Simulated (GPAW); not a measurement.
# AlAs (F-43m) in GPAW: notebook

One crystal, AlAs, is run at these levels: SCAN, AM05, RPBE+D3, revPBE; tasks: band structure, equation of state.

Program: GPAW 26.7.0. These are calculated values, not measurements. Logs are shortened: lines on timing, memory, paths and dates and some standing lists are left out, and cuts for length are marked. The log counts tension as positive stress, the text compression.

**1. The crystal as given**

The structure is cubic, space group F-43m (No. 216). Conventional cell: a = 5.661 Å, b = 5.661 Å, c = 5.661 Å, α = 90.00°, β = 90.00°, γ = 90.00°. As (site symmetry -43m) has 4 Al at 2.45 Å as nearest neighbours. Al (site symmetry -43m) has 4 As at 2.45 Å as nearest neighbours.

**2. Band structure, SCAN, spin-orbit coupling, no magnetisation**

Contents of run.py:

```python
import numpy as np
from ase.dft.bandgap import bandgap
from ase.io import read, write
from ase.units import GPa
from gpaw import GPAW, PW
from gpaw.spinorbit import soc_eigenstates

atoms = read('AlAs.xyz')

calc = GPAW(mode=PW(600),
            xc='MGGA_X_SCAN+MGGA_C_SCAN',
            kpts={'size': (8, 8, 8), 'gamma': True},
            occupations={'name': 'fermi-dirac', 'width': 0.05},
            nbands=11,
            convergence={'density': 1e-05, 'energy': 1e-05},
            maxiter=150,
            txt='gpaw.txt')
atoms.calc = calc
energy = atoms.get_potential_energy()
forces = atoms.get_forces()
stress = atoms.get_stress()
calc.write('gs.gpw')
write('result.traj', atoms)
print(f'Energy: {energy:.6f} eV')
print('Forces (eV/A):')
print(forces.round(4))
print('Stress (GPa):', (stress / GPa).round(3))
print('Fermi level:', round(calc.get_fermi_level(), 4), 'eV')
print(f'Gap: {bandgap(calc)[0]:.4f} eV, direct: {bandgap(calc, direct=True)[0]:.4f} eV')

path = atoms.cell.bandpath('GXWKGLUWLK,UX', npoints=60, eps=1e-4)
bs_calc = calc.fixed_density(kpts=path, symmetry='off', nbands=21,
                             convergence={'bands': 'CBM+6.0', 'eigenstates': 1e-6}, txt='bands.txt')
bs = bs_calc.band_structure()
bs.write('bs.json')
print(f'Gap on the path: {bandgap(bs_calc)[0]:.4f} eV')

soc = soc_eigenstates(bs_calc, theta=90, phi=0, ignore_xc_potential=True)
np.savetxt('soc_bands.dat', soc.eigenvalues(), fmt='%.4f')
mesh = soc_eigenstates('gs.gpw', theta=90, phi=0, ignore_xc_potential=True)
np.savetxt('soc_mesh.dat', mesh.eigenvalues(), fmt='%.4f')
print('Fermi level with spin-orbit coupling:', round(mesh.fermi_level, 4), 'eV')
```

Contents of AlAs.xyz:

```xyz
2
Lattice="0.0000000000 2.8304000000 2.8304000000 2.8304000000 0.0000000000 2.8304000000 2.8304000000 2.8304000000 0.0000000000" Properties=species:S:1:pos:R:3 pbc="T T T"
As     4.2456000000      4.2456000000      4.2456000000
Al     0.0000000000      0.0000000000      0.0000000000
```

Potentials or basis: GPAW PAW data sets (gpaw-data 1.2.1), pw.

On the command line:

```sh
$ OMP_NUM_THREADS=1 python run.py
```

gpaw.txt:

```text
__  _  _
 | _ |_)|_||  |
 |__||  | ||/\| - 26.7.0

Input parameters:
  mode=PW(ecut=600.0),
  convergence={'density': 1e-05, 'energy': 1e-05},
  kpts=MonkhorstPack(size=(8, 8, 8), gamma=True),
  maxiter=150,
  nbands=11,
  occupations=Occupations(name='fermi-dirac', width=0.05),
  xc=XC(name='MGGA_X_SCAN+MGGA_C_SCAN')

Diagonalizing LCAO Hamiltonian
Converting LCAO to pw mode

                    As

       Al

Atoms  # Å, Bohr magnetons
|   | symbol |        x |        y |        z |    initial magnetic moments |
|---|--------|----------|----------|----------|-----------------------------|
| 0 |     As | 4.245600 | 4.245600 | 4.245600 | ( 0.0000,  0.0000,  0.0000) |
| 1 |     Al | 0.000000 | 0.000000 | 0.000000 | ( 0.0000,  0.0000,  0.0000) |

Unit cell  # Å
| periodic |        x |        y |        z |  lengths |    angles |
|----------|----------|----------|----------|----------|-----------|
|      yes | 0.000000 | 2.830400 | 2.830400 | 4.002790 | 60.000000 |
|      yes | 2.830400 | 0.000000 | 2.830400 | 4.002790 | 60.000000 |
|      yes | 2.830400 | 2.830400 | 0.000000 | 4.002790 | 60.000000 |

Number of symmetries: 24
Symmetry operations  # r_c * U_cc + t_c -> r_c
|    | kind |            matrix            |
|----|------|------------------------------|
|  0 |  E   |  1, 0, 0,  0, 1, 0,  0, 0, 1 |
|  1 |  σ   |  1, 0, 0,  0, 0, 1,  0, 1, 0 |
|  2 |  σ   |  1, 0,-1,  0, 1,-1,  0, 0,-1 |
|  3 |  C3  |  1, 0,-1,  0, 0,-1,  0, 1,-1 |
|  4 |  C3  |  1,-1, 0,  0,-1, 1,  0,-1, 0 |
|  5 |  σ   |  1,-1, 0,  0,-1, 0,  0,-1, 1 |
|  6 |  σ   |  0, 1, 0,  1, 0, 0,  0, 0, 1 |
|  7 |  C3  |  0, 1, 0,  0, 0, 1,  1, 0, 0 |
|  8 |  C2  |  0, 1,-1,  1, 0,-1,  0, 0,-1 |
|  9 |  S4  |  0, 1,-1,  0, 0,-1,  1, 0,-1 |
| 10 |  C3  |  0, 0, 1,  1, 0, 0,  0, 1, 0 |
| 11 |  σ   |  0, 0, 1,  0, 1, 0,  1, 0, 0 |
| 12 |  S4  |  0, 0,-1,  1, 0,-1,  0, 1,-1 |
| 13 |  C3  |  0, 0,-1,  0, 1,-1,  1, 0,-1 |
| 14 |  S4  |  0,-1, 1,  1,-1, 0,  0,-1, 0 |
| 15 |  C2  |  0,-1, 1,  0,-1, 0,  1,-1, 0 |
| 16 |  C3  |  0,-1, 0,  1,-1, 0,  0,-1, 1 |
| 17 |  S4  |  0,-1, 0,  0,-1, 1,  1,-1, 0 |
| 18 |  S4  | -1, 1, 0, -1, 0, 1, -1, 0, 0 |
| 19 |  C3  | -1, 1, 0, -1, 0, 0, -1, 0, 1 |
| 20 |  C3  | -1, 0, 1, -1, 1, 0, -1, 0, 0 |
| 21 |  S4  | -1, 0, 1, -1, 0, 0, -1, 1, 0 |
| 22 |  σ   | -1, 0, 0, -1, 1, 0, -1, 0, 1 |
| 23 |  C2  | -1, 0, 0, -1, 0, 1, -1, 1, 0 |

BZ-sampling:
  Number of BZ points: 512
  Number of IBZ points: 29

  Monkhorst-Pack size: [8, 8, 8]
  Monkhorst-Pack shift: [0.0625, 0.0625, 0.0625]

K-points  # in reciprocal-cell coordinates
|     |                                coordinates |     weight |
|-----|--------------------------------------------|------------|
|   0 | (  0.00000000,   0.00000000,   0.00000000) | 0.00195312 |
|   1 | (  0.12500000,   0.12500000,   0.00000000) | 0.01171875 |
|   2 | (  0.12500000,   0.12500000,   0.12500000) | 0.01562500 |
|   3 | (  0.25000000,   0.12500000,   0.12500000) | 0.02343750 |
|   4 | (  0.25000000,   0.25000000,   0.00000000) | 0.01171875 |
|   5 | (  0.25000000,   0.25000000,   0.12500000) | 0.04687500 |
|   6 | (  0.25000000,   0.25000000,   0.25000000) | 0.01562500 |
|   7 | (  0.37500000,   0.25000000,  -0.37500000) | 0.04687500 |
|   8 | (  0.37500000,   0.25000000,   0.12500000) | 0.04687500 |
|   9 | (  0.37500000,   0.25000000,   0.25000000) | 0.04687500 |
| ... |                                            |            |
|  28 | (  0.50000000,   0.50000000,   0.50000000) | 0.00781250 |

Plane wave coefficients: 1540
Cutoff: 600.0 eV

Spin-components: 1 (collinear spins)
Bands:           11
Projectors:      10
Spin-degeneracy: 2
Datatype:        complex128

Parallelization:
  kpt:    1
  domain: 1
  band:   1

Density:
  Valence electrons: 8.0
  Components: 1
  Grid points: [24 24 24]
  Charge: 0.0  # |e|

Potential:
  Grid points: [24 24 24]

species:
  As:
    name:    Arsenic
    Z:       33.0
    valence: 5
    core:    28
    charge:  0.0  # [|e|]
    compensation charges:
      type: gauss
      rc: 0.33  # [Å]
      lmax: 2
    cutoffs:
      filter: 1.87  # [Å]
      core: 2.96  # [Å]
    projectors
    | kind |    occ | energy [eV] | rcut [Å] |
    |------|--------|-------------|----------|
    |   4s |  2.000 |     -14.487 |    1.058 |
    |   4p |  3.000 |      -5.196 |    1.058 |
    |    s |        |      12.725 |    1.058 |
    |    p |        |      22.016 |    1.058 |
    |    d |        |       0.000 |    1.058 |

    Using partial waves for As as LCAO basis

  Al:
    name:    Aluminium
    Z:       13.0
    valence: 3
    core:    10
    charge:  0.0  # [|e|]
    compensation charges:
      type: gauss
      rc: 0.34  # [Å]
      lmax: 2
    cutoffs:
      filter: 1.91  # [Å]
      core: 2.36  # [Å]
    projectors
    | kind |    occ | energy [eV] | rcut [Å] |
    |------|--------|-------------|----------|
    |   3s |  2.000 |      -7.753 |    1.085 |
    |   3p |  1.000 |      -2.712 |    1.085 |
    |    s |        |      19.459 |    1.085 |
    |    p |        |      24.499 |    1.085 |
    |    d |        |       0.000 |    1.085 |

    Using partial waves for Al as LCAO basis

Reference energy: -68106.396865  # eV

eigensolver:
  PPCG
  Converge bands: occupied
  niter=2

density mixing:
  MSR1-Mixer
  Pratt-step length: 0.05
  Maximum mixing coefficient: 0.75
  Old densities: 10
  SVD Regularization: 0.005
  Good broyden scale: 1.0
  Trust region scale: 1.0
  Backstep threshold: 4.0
  History deletion threshold: 6.0
  Fourier metric: weight=20.0, sigma=0.015

occupation numbers:
  Fermi-Dirac:
    width: 0.0500  # eV

poisson solver:
  ecut: 4800.0  # eV

xc functional:
  name: MGGA_X_SCAN+MGGA_C_SCAN with 2 nearest neighbor stencil

convergence criteria:
- Maximum integral of absolute [dens]ity change: 1e-05 electrons / valence electron
- Maximum [total energy] change in last 3 cyles: 1e-05 eV / valence electron
- Maximum integral of absolute [eigenst]ate change: 4e-08 eV^2 / valence electron
maximum number of iterations: 150

SCF iterations
|iter     | |      energy | eigst |  dens |
|---------|-|-------------|-------|-------|
|iter:   1| |  -28.690893 | -0.39 |       |
|iter:   2| |  -27.528483 | -1.68 | -0.81 |
|iter:   3| |  -27.558761 | -1.87 | -0.85 |
|iter:   4| |  -27.571144 | -2.43 | -1.33 |
|iter:   5| |  -27.585424 | -3.17 | -1.79 |
|iter:   6| |  -27.586115 | -4.70 | -2.48 |
|iter:   7| |  -27.586302 | -4.98 | -2.75 |
|iter:   8| |  -27.586311 | -6.18 | -3.43 |
|iter:   9| |  -27.586311c| -7.31 | -3.93 |
|iter:  10| |  -27.586311c| -8.63c| -4.69 |
|iter:  11| |  -27.586311c| -8.41c| -5.49c|

Converged in 11 steps
Energy contributions relative to reference atoms: (reference = -68106.396865)

Energy contributions:
  Kinetic:          19.031603
  Coulomb:         -16.620522
  Zero:             -0.061793
  External:          0.000000
  Xc:              -29.935600
  Entropy:          -0.000000
  Spinorbit:         0.000000
  ----------------------------
  Free energy:     -27.586311
  Extrapolated:    -27.586311

dipole moment: (-6.419791, -6.419791, -6.419791)  # |e|*Ang

Fermi level: 4.951
Eigenvalues  # (at kpt = [0.000, 0.000, 0.000])
| band index |      eig [eV] | occ [0-2] |
|------------|---------------|-----------|
|          0 |        -8.233 |     2.000 |
|          1 |         4.083 |     2.000 |
|          2 |         4.083 |     2.000 |
|          3 |         4.083 |     2.000 |
|          4 |         6.684 |     0.000 |
|          5 |         8.763 |     0.000 |
|          6 |         8.763 |     0.000 |
|          7 |         8.763 |     0.000 |
|          8 |        13.607 |     0.000 |
|          9 |        13.607 |     0.000 |
|         10 |        13.750 |     0.000 |

Gap: 1.744 eV
Transition (v -> c):
  (s=0, k=0, n=3, [0.00, 0.00, 0.00]) -> (s=0, k=24, n=4, [0.50, 0.50, 0.00])
Direct/indirect transitions are different
Direct gap: 2.601 eV
Transition at: (s=0, k=0, n=3, [0.00, 0.00, 0.00])

Forces  # eV/Ang
|        x |       y |        z |
|----------|---------|----------|
| -0.00000 | 0.00000 |  0.00000 |  # As   0
| -0.00000 | 0.00000 | -0.00000 |  # Al   1

Stress tensor  # eV/Ang^3
|         x |         y |         z |
|-----------|-----------|-----------|
| -0.003502 |  0.000000 |  0.000000 |
|  0.000000 | -0.003502 |  0.000000 |
|  0.000000 |  0.000000 | -0.003502 |

# Writing to gs.gpw (mode='')
```

It took 89 s on 1 thread of Arm Neoverse V1, shared host; peak memory 0.3 GiB.

What came out:

| Item | Value |
| --- | --- |
| Free energy | -27.5863 eV |
| Pressure | 0.6 GPa |
| Band gap on the k mesh | 1.64 eV, indirect (least direct gap 2.50 eV) |
| Band gap along the path | 1.64 eV, indirect (least direct gap 2.50 eV) |

Levels at the corners of the path, in eV from the valence-band top:
```csv
point,band 6,band 7,band 8,band 9,band 10,band 11
Γ,0.00,0.00,0.00,2.50,2.50,4.56
X,-2.41,-2.29,-2.29,1.64,1.64,2.56
W,-3.30,-2.99,-2.98,4.60,4.60,6.05
K,-3.56,-1.96,-1.96,2.48,2.49,5.29
Γ,0.00,0.00,0.00,2.50,2.50,4.56
L,-1.05,-0.87,-0.87,2.48,2.48,4.97
U,-3.56,-1.96,-1.96,2.48,2.49,5.29
W,-3.30,-2.99,-2.98,4.60,4.60,6.05
L,-1.05,-0.87,-0.87,2.48,2.48,4.97
K,-3.56,-1.96,-1.96,2.48,2.49,5.29
U,-3.56,-1.96,-1.96,2.48,2.49,5.29
X,-2.41,-2.29,-2.29,1.64,1.64,2.56
```

Caveat: spin-orbit coupling was added after a scalar SCF, so levels and gaps hold it while energy, forces, pressure and moments don't; this program's spin-orbit splittings come out too wide for heavy elements; the PAW data sets were made with another functional, which shifts forces and pressure a little.

**3. Equation of state, AM05**

Contents of run.py:

```python
from ase.eos import EquationOfState
from ase.io import Trajectory, read
from ase.units import GPa
from gpaw import GPAW, PW, setup_paths

setup_paths.insert(0, '.')

atoms = read('AlAs.xyz')

traj = Trajectory('eos.traj', 'w')
volumes, energies = [], []
for x in [0.94, 0.96, 0.98, 1.0, 1.02, 1.04, 1.06]:
    a = atoms.copy()
    a.set_cell(atoms.cell * x**(1 / 3), scale_atoms=True)
    calc = GPAW(mode=PW(600),
                xc='AM05',
                kpts={'size': (8, 8, 8), 'gamma': True},
                occupations={'name': 'fermi-dirac', 'width': 0.05},
                nbands=11,
                convergence={'density': 1e-05, 'energy': 1e-05},
                maxiter=150,
                txt=f'eos-{x:.2f}.txt')
    a.calc = calc
    energies.append(a.get_potential_energy(force_consistent=True))
    volumes.append(a.get_volume())
    p = -a.get_stress()[:3].mean() / GPa
    calc.write(f'eos-{x:.2f}.gpw')
    traj.write(a)
    print(f'{x:.2f} {volumes[-1]:10.4f} A^3 {energies[-1]:14.6f} eV {p:9.3f} GPa', flush=True)

v0, e0, B = EquationOfState(volumes, energies, eos='birchmurnaghan').fit()
print(f'V0 = {v0:.4f} A^3, E0 = {e0:.6f} eV, B0 = {B / GPa:.2f} GPa')
```

AlAs.xyz is that of step 2.

Potentials or basis: PAW data sets generated in the run's folder for this functional, pw.

On the command line:

```sh
$ gpaw-setup -f AM05 Al As
$ OMP_NUM_THREADS=1 python run.py
```

Run time: 77 s. Hardware: 1 thread of Arm Neoverse V1, shared host; peak memory 0.21 GiB.

Results (log left out):

* Equilibrium volume: 23.03 Å³/atom
* Bulk modulus: 71 GPa
* Pressure derivative of the bulk modulus: 4.3

Energy against volume, from the lowest point:
```csv
volume (Å³/atom),energy (meV/atom)
21.314,32.21
21.768,16.75
22.221,6.57
22.675,1.14
23.128,0.00
23.582,2.71
24.035,8.91
```

Zero-point motion and thermal expansion aren't in these numbers.

**4. Equation of state, RPBE+D3**

Edit run.py of step 3 so:

```diff
@@ -1 +1,2 @@
+from ase.calculators.mixing import SumCalculator
 from ase.eos import EquationOfState
@@ -3,7 +4,6 @@
 from ase.units import GPa
-from gpaw import GPAW, PW, setup_paths
+from dftd3.ase import DFTD3
+from gpaw import GPAW, PW
 
-setup_paths.insert(0, '.')
-
-atoms = read('AlAs.xyz')
+atoms = read('AlAs.cif')
 
@@ -15,3 +15,3 @@
     calc = GPAW(mode=PW(600),
-                xc='AM05',
+                xc='RPBE',
                 kpts={'size': (8, 8, 8), 'gamma': True},
@@ -22,4 +22,4 @@
                 txt=f'eos-{x:.2f}.txt')
-    a.calc = calc
-    energies.append(a.get_potential_energy(force_consistent=True))
+    a.calc = SumCalculator([calc, DFTD3(method='rpbe', damping='d3zero')])
+    energies.append(a.get_potential_energy())
     volumes.append(a.get_volume())
```

Contents of AlAs.cif:

```cif
data_AlAs
_cell_length_a 4.00279007
_cell_length_b 4.00279007
_cell_length_c 4.00279007
_cell_angle_alpha 60.00000000
_cell_angle_beta 60.00000000
_cell_angle_gamma 60.00000000
_space_group_name_H-M_alt 'P1'
_space_group_name_Hall 'P 1'
_space_group_IT_number 1
loop_
_space_group_symop_operation_xyz
'x,y,z'
loop_
_atom_site_label
_atom_site_type_symbol
_atom_site_symmetry_multiplicity
_atom_site_Wyckoff_symbol
_atom_site_fract_x
_atom_site_fract_y
_atom_site_fract_z
_atom_site_occupancy
As1 As 1 a 0.7500000000 0.7500000000 0.7500000000 1
Al1 Al 1 a 0.0000000000 0.0000000000 0.0000000000 1
```

Potentials or basis: the program's PAW data sets (release 1.2.1) made for this functional, pw.

On the command line:

```sh
$ OMP_NUM_THREADS=1 python run.py
```

The program printed:

```text
__  _  _
 | _ |_)|_||  |
 |__||  | ||/\| - 26.7.0

Input parameters:
  mode=PW(ecut=600.0),
  convergence={'density': 1e-05, 'energy': 1e-05},
  kpts=MonkhorstPack(size=(8, 8, 8), gamma=True),
  maxiter=150,
  nbands=11,
  occupations=Occupations(name='fermi-dirac', width=0.05),
  xc=XC(name='RPBE')

Diagonalizing LCAO Hamiltonian
Converting LCAO to pw mode

                        As

       Al

Atoms  # Å, Bohr magnetons
|   | symbol |        x |        y |        z |    initial magnetic moments |
|---|--------|----------|----------|----------|-----------------------------|
| 0 |     As | 5.881616 | 3.395753 | 2.401160 | ( 0.0000,  0.0000,  0.0000) |
| 1 |     Al | 0.000000 | 0.000000 | 0.000000 | ( 0.0000,  0.0000,  0.0000) |

Unit cell  # Å
| periodic |        x |        y |        z |  lengths |    angles |
|----------|----------|----------|----------|----------|-----------|
|      yes | 3.921078 | 0.000000 | 0.000000 | 3.921078 | 60.000000 |
|      yes | 1.960539 | 3.395753 | 0.000000 | 3.921078 | 60.000000 |
|      yes | 1.960539 | 1.131918 | 3.201546 | 3.921078 | 60.000000 |

Number of symmetries: 24
Symmetry operations  # r_c * U_cc + t_c -> r_c
|    | kind |            matrix            |
|----|------|------------------------------|
|  0 |  E   |  1, 0, 0,  0, 1, 0,  0, 0, 1 |
|  1 |  σ   |  1, 0, 0,  0, 0, 1,  0, 1, 0 |
|  2 |  σ   |  1, 0,-1,  0, 1,-1,  0, 0,-1 |
|  3 |  C3  |  1, 0,-1,  0, 0,-1,  0, 1,-1 |
|  4 |  C3  |  1,-1, 0,  0,-1, 1,  0,-1, 0 |
[... 142 lines left out ...]
  name: RPBE with 2 nearest neighbor stencil

convergence criteria:
- Maximum integral of absolute [dens]ity change: 1e-05 electrons / valence electron
- Maximum [total energy] change in last 3 cyles: 1e-05 eV / valence electron
- Maximum integral of absolute [eigenst]ate change: 4e-08 eV^2 / valence electron
maximum number of iterations: 150

SCF iterations
|iter     | |      energy | eigst |  dens |
|---------|-|-------------|-------|-------|
|iter:   1| |   -8.707763 | -0.43 |       |
|iter:   2| |   -8.687492 | -2.66 | -0.83 |
|iter:   3| |   -8.611805 | -1.97 | -0.85 |
|iter:   4| |   -8.615904 | -3.28 | -1.45 |
|iter:   5| |   -8.616494 | -4.40 | -2.00 |
|iter:   6| |   -8.616516 | -5.97 | -2.78 |
|iter:   7| |   -8.616517c| -7.52c| -3.69 |
|iter:   8| |   -8.616517c| -8.34c| -4.13 |
|iter:   9| |   -8.616517c| -9.06c| -5.33c|

Converged in 9 steps
Energy contributions relative to reference atoms: (reference = -68115.809256)

Energy contributions:
  Kinetic:          26.834671
  Coulomb:         -23.216777
  Zero:             -0.026340
  External:          0.000000
  Xc:              -12.208070
  Entropy:          -0.000000
  Spinorbit:         0.000000
  ----------------------------
  Free energy:      -8.616517
  Extrapolated:     -8.616517

dipole moment: (-8.588348, -4.958485, -3.506179)  # |e|*Ang

Fermi level: 5.668
Eigenvalues  # (at kpt = [0.000, 0.000, 0.000])
| band index |      eig [eV] | occ [0-2] |
|------------|---------------|-----------|
|          0 |        -7.221 |     2.000 |
|          1 |         4.969 |     2.000 |
|          2 |         4.969 |     2.000 |
|          3 |         4.969 |     2.000 |
|          4 |         7.661 |     0.000 |
|          5 |         9.393 |     0.000 |
|          6 |         9.393 |     0.000 |
|          7 |         9.393 |     0.000 |
|          8 |        14.113 |     0.000 |
|          9 |        14.113 |     0.000 |
|         10 |        14.431 |     0.000 |

Gap: 1.383 eV
Transition (v -> c):
  (s=0, k=0, n=3, [0.00, 0.00, 0.00]) -> (s=0, k=24, n=4, [0.50, 0.50, 0.00])
Direct/indirect transitions are different
Direct gap: 2.692 eV
Transition at: (s=0, k=0, n=3, [0.00, 0.00, 0.00])

Stress tensor  # eV/Ang^3
|         x |         y |         z |
|-----------|-----------|-----------|
| -0.064481 |  0.000000 |  0.000000 |
|  0.000000 | -0.064481 |  0.000000 |
|  0.000000 |  0.000000 | -0.064481 |

# Writing to eos-0.94.gpw (mode='')
```

stdout:

```text
0.94    42.6286 A^3      -9.313212 eV     7.418 GPa
0.96    43.5356 A^3      -9.349333 eV     5.371 GPa
0.98    44.4426 A^3      -9.374447 eV     3.526 GPa
1.00    45.3496 A^3      -9.389627 eV     1.862 GPa
1.02    46.2566 A^3      -9.395868 eV     0.361 GPa
1.04    47.1636 A^3      -9.394036 eV    -0.991 GPa
1.06    48.0706 A^3      -9.384925 eV    -2.209 GPa
V0 = 46.4921 A^3, E0 = -9.396135 eV, B0 = 71.08 GPa
```

eos-0.96.txt:

```text
SCF iterations
|iter     | |      energy | eigst |  dens |
|---------|-|-------------|-------|-------|
|iter:   1| |   -8.758629 | -0.44 |       |
|iter:   2| |   -8.738599 | -2.65 | -0.83 |
|iter:   3| |   -8.664458 | -1.99 | -0.86 |
|iter:   4| |   -8.668348 | -3.32 | -1.45 |
|iter:   5| |   -8.668893 | -4.41 | -2.00 |
[... 40 lines left out ...]
  (s=0, k=0, n=3, [0.00, 0.00, 0.00]) -> (s=0, k=24, n=4, [0.50, 0.50, 0.00])
Direct/indirect transitions are different
Direct gap: 2.520 eV
Transition at: (s=0, k=0, n=3, [0.00, 0.00, 0.00])

Stress tensor  # eV/Ang^3
|         x |         y |         z |
|-----------|-----------|-----------|
| -0.051214 |  0.000000 |  0.000000 |
|  0.000000 | -0.051214 |  0.000000 |
|  0.000000 |  0.000000 | -0.051214 |

# Writing to eos-0.96.gpw (mode='')
```

Wall time 73 s (1 thread of Arm Neoverse V1, shared host); peak memory 0.2 GiB.

What came out:

- Equilibrium volume: 23.25 Å³/atom
- Bulk modulus: 71 GPa
- Pressure derivative of the bulk modulus: 4.3

Energy against volume, from the lowest point:
```tsv
volume (Å³/atom)	energy (meV/atom)
21.314	41.33
21.768	23.27
22.221	10.71
22.675	3.12
23.128	0.00
23.582	0.92
24.035	5.47
```

Zero-point motion and thermal expansion aren't in these numbers.

[end of part 1 of 2]
